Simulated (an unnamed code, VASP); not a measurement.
**Fe: VASP beside the unnamed code**

```
Fe
1.0
     0.00000    1.75450    1.75450
     1.75450    0.00000    1.75450
     3.50900    3.50900    0.00000
Fe
2
Direct
  0.00000 0.00000 0.00000
  0.00000 0.00000 0.50000
```

Alike in both runs: task single point; functional PBE; k mesh 12 × 12 × 6; occupations fermi-dirac, width 0.1 eV; no spin polarisation.

|  | VASP | unnamed code |
| --- | --- | --- |
| version | VASP 6.6.1 | unnamed code |
| potentials or method | VASP PAW PBE potentials, release 64 (Fe) | PAW, plane waves, scalar-relativistic |
| plane-wave cutoff (eV) | 520 | 420 |
| valence electrons in the cell | 16 | 32 |

```csv
,VASP,unnamed code,unnamed code less VASP
pressure (GPa),-13.1,-12.7,+0.39
```

The functional is the same, so the differences come from potentials, cutoffs and numerics. The two sets of potentials don't hold the same shells in valence.

Caveats: the run has no spin polarisation. Spin polarisation is off, so any magnetic state and its effect on volume and gap are missing.
